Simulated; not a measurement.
AlRh:

```
Rh Al
1.0
     2.97732    0.00000    0.00000
     0.00000    2.97732    0.00000
     0.00000    0.00000    2.97732
Rh Al
1 1
Direct
  0.50000 0.50000 0.50000
  0.00000 0.00000 0.00000
```

The cell comes from a database or a generator and needn't be the stable form of this composition.

Below is the output of the program for this cell. Logs are shortened: lines on timing, memory, paths and dates and some standing lists are left out, and cuts for length are marked.

```text
Warning: RAYON_NUM_THREADS=1 ignored (pool sized by the plan → 1); use --threads N
LAPW: plane waves up to 8.033 Å⁻¹, error target 1.0e-3 eV per atom; small_component_spin mean_spin; Al in spheres of 1.160 Å, 11 of its electrons in bands, Dirac shells []; Rh in spheres of 1.418 Å, 27 of its electrons in bands, Dirac shells [] (how accurate: hamiltonian.pseudopotentials.lapw.basis_error, Limitations)
Engine: dft, aarch64-unknown-linux-gnu
Pseudopotentials: kind: all_electron
Pseudopotential: Rh, LAPW, valence charge 27, lapw/all_electron/scalar/gaussian/Rh, Koelling and Harmon's equation, gaussian nucleus
Pseudopotential: Al, LAPW, valence charge 11, lapw/all_electron/scalar/gaussian/Al, Koelling and Harmon's equation, gaussian nucleus
Functional definition: PBEsol
  exchange = pbesol_x
  correlation = pbesol_c
Crystal: 2 atoms, lattice volume = 26.392 Å³
Basis set: ecut = 245.8714952282455 eV, 251 PW (Γ), exchange–correlation at level 2
Bands: 23, of which v1, the nominal top of the filled ones, is band 19 counted from 1 (18 counted from 0)
Symmetry: 48 space group operations
Space group: Pm-3m (ITA 221), of the structure as read, at distance tolerance 3.0e-5 Å
k-points: 35 of 729
Non-local potential: Rh, projectors of the file, none
Non-local potential: Al, projectors of the file, none
Initial density: superposition of atomic densities (chi_scale 0.1, normalization cell, long waves kept (reshape's long-wave potential 0.00 eV rms))
Initial wavefunctions: plane waves of lowest kinetic energy (no species holds an atomic orbital)
Functional: x = pbesol(κ = 0.804, μ = 0.12345679012345678), c = pbesol(β = 0.046)
iter 1 solved again at ethr=4.29e-4 eV; its pass at ethr=1.00e-1 eV (dr2=1.63e-1 eV) is discarded
SCF iter   1: F=—  HF=-136720.492629 eV  |F-HF|=—  |Δ(HF+E_count)|=         —  Δρ=3.09e-2  dr2=1.64e-1  ethr=4.29e-4  ⟨swp⟩=2.7  Hψ=5373  notcnv=0
preconditioner: auto → none  [metal: Δε(μ)=0.105 eV  Ē_g=9.165 eV  σ=0.050 eV  W_gap=0.46  n_scr=6 (ndim 8)  ℏωp=25.0 eV  f_vac=0.000  D(μ)=0.57/eV (n_scr^D=0)  sad-step TF]
SCF iter   2: F=—  HF=-136720.373162 eV  |F-HF|=—  |Δ(HF+E_count)|=   1.19e-1  Δρ=3.08e-2  dr2=4.08e-1  ethr=4.29e-4  ⟨swp⟩=3.0  Hψ=2654  notcnv=0
SCF iter   3: F=—  HF=-136719.943645 eV  |F-HF|=—  |Δ(HF+E_count)|=   4.30e-1  Δρ=8.98e-3  dr2=1.73e-2  ethr=4.29e-4  ⟨swp⟩=2.2  Hψ=2250  notcnv=0
iter 4 solved again at ethr=1.86e-7 eV; its pass at ethr=4.56e-5 eV (dr2=7.06e-5 eV) is discarded
SCF iter   4: F=—  HF=-136719.929513 eV  |F-HF|=—  |Δ(HF+E_count)|=         —  Δρ=6.40e-4  dr2=7.22e-5  ethr=1.86e-7  ⟨swp⟩=2.4  Hψ=4066  notcnv=0
the basis was enlarged: its passes take 673.7 KiB over the memory plan, 1 of 1 planned eigensolver slots
SCF iter   5: F=—  HF=-136719.929439 eV  |F-HF|=—  |Δ(HF+E_count)|=   7.40e-5  Δρ=1.86e-4  dr2=4.99e-6  ethr=1.86e-7  ⟨swp⟩=2.0  Hψ=2282  notcnv=0
SCF iter   6: F=—  HF=-136719.929441 eV  |F-HF|=—  |Δ(HF+E_count)|=   1.19e-6  Δρ=2.28e-5  dr2=8.20e-8  ethr=1.31e-8  ⟨swp⟩=2.0  Hψ=2282  notcnv=0
SCF iter   7: F=-136719.929441 eV  HF=-136719.929441 eV  |F-HF|=5.33e-9  |Δ(HF+E_count)|=   8.22e-8  Δρ=3.78e-6  dr2=3.22e-9  ethr=2.16e-10  ⟨swp⟩=2.0  Hψ=2282  notcnv=0
SCF 1 converged in 7 iterations: F = -136719.929441 eV  dr2 = 3.22e-9
NSCF: frozen V_eff on 41 k-points
SCF converged after 7 iterations
Free energy (F): -136719.929441 eV
Harris-Foulkes:  -136719.929441 eV  (|F-HF|=5.33e-9)
Internal energy: -136719.927062 eV  (E = F + TS)
E sigma→0 (E₀):  -136719.928251 eV
Entropy (-TS):   -0.002378 eV (-1.189 meV/atom)
Fermi energy:    19.229582 eV
--- Per-component energies (eV) ---
  E_band       = -3315.813206
  E_kinetic    = 142149.827693
  E_xc         = -4212.284763
  E_electrostatic = -274657.469992  (all electrons and nuclei)
  E_smearing   = -0.002378  (= −TS)
  E_closure    = 0.000000  (closes the sum)
  E_atoms      = -136705.516908  (free atoms, spherical and without spin; not in F)
  Σ components = -136719.929441   (vs F -136719.929441, Δ=0.00e0)
  Basis errors (estimates in eV, not in F): energy 2.8e-4 per atom: plane waves 2.4e-4 (1.2e-4 summed), levels above the bands 4.6e-63, relativity 1.0e-8, radial functions 4.1e-5, core shells 6.2e-8; eigenvalues (radial functions only) 2.2e-6; not estimated: angular momenta, meshes, grids; target (lapw.basis_error) 1.0e-3; muffin-tin radii Al 1.160 Å, Rh 1.418 Å
--- Forces (eV/Å), atoms counted from 1 ---
  atom   1  Rh     0.00000000     0.00000000    -0.00000000
  atom   2  Al     0.00000000     0.00000000    -0.00000000
  max |Σ_I F_I| component: 1.60e-30 eV/Å
--- Stress (GPa, compression-positive) ---
       -1.210270       0.000000       0.000000
        0.000000      -1.210270       0.000000
        0.000000       0.000000      -1.210270
  P = ⅓ Tr σ = -1.2103 GPa (-12.103 kbar)
--- Band table (eV; the first three rows and the last of 35) ---
  k-point 0: bands = ["-277.6449", "-277.6449", "-277.6094", "-277.6094", "-277.6094", "-83.5930", "-59.4809", "-45.2708", "-45.2708", "-45.2708", "-27.3660", "-27.3660", "-27.3660", "8.4393", "14.3045", "14.3045", "17.5926", "17.5926", "17.5926", "24.3277", "24.3277", "24.3277", "28.8924"]
  k-point 1: bands = ["-277.6449", "-277.6449", "-277.6094", "-277.6094", "-277.6094", "-83.5929", "-59.4797", "-45.2716", "-45.2707", "-45.2707", "-27.3837", "-27.3646", "-27.3646", "8.6725", "14.3772", "14.3804", "17.3659", "17.3659", "17.6165", "23.1600", "24.7458", "24.7458", "28.4955"]
  k-point 2: bands = ["-277.6449", "-277.6449", "-277.6094", "-277.6094", "-277.6094", "-83.5928", "-59.4766", "-45.2737", "-45.2705", "-45.2705", "-27.4284", "-27.3610", "-27.3610", "9.3492", "14.4656", "14.5703", "16.8677", "16.8677", "17.6776", "21.3065", "25.8194", "25.8194", "27.5710"]
  k-point 34: bands = ["-277.6449", "-277.6449", "-277.6094", "-277.6094", "-277.6094", "-83.5915", "-59.4509", "-45.2768", "-45.2767", "-45.2767", "-27.4797", "-27.4795", "-27.4795", "13.2943", "13.4980", "13.4980", "18.5135", "18.5135", "20.9527", "21.4410", "22.3302", "22.3302", "26.2789"]
```

Task: Write the input and the command behind it.

Result: Band structure with PBEsol, no spin polarisation. The files as run (others can give the same):

input.yaml
```yaml
crystal:
  lattice:
    - [2.97732247, 0.0, 0.0]
    - [0.0, 2.97732247, 0.0]
    - [0.0, 0.0, 2.97732247]
  atoms:
    - { symbol: Rh, position: [0.5, 0.5, 0.5] }
    - { symbol: Al, position: [0.0, 0.0, 0.0] }
kpoints:
  mp_grid: { grid: [9, 9, 9] }
  band_path:
    path:
      - [0.0, 0.0, 0.0]
      - [0.0, 0.5, 0.0]
      - [0.5, 0.5, 0.0]
      - [0.0, 0.0, 0.0]
      - [0.5, 0.5, 0.5]
      - [0.0, 0.5, 0.0]
    npoints: 8
scf:
  occupations: { method: fermi_dirac, width: 0.05 }
hamiltonian:
  xc: pbesol
  pseudopotentials: { kind: all_electron, lapw: { basis_error: 0.001 } }
output:
  forces: true
  stress: true
  eigenvalues: true
```

Potentials or basis: all-electron LAPW, scalar-relativistic.
Run with:
```sh
$ dft run input.yaml --threads 1 --pin off --max-ram 3072MiB --backend cpu --events-out ev --progress --plain --runs-dir out
```

Timing: the PBEsol band structure behind this (2 atoms in its input) took 9.6 s (wall time) on one thread of Arm Neoverse V2, with a peak memory of 0.28 GiB. The host was shared with other jobs. The program was a development build.
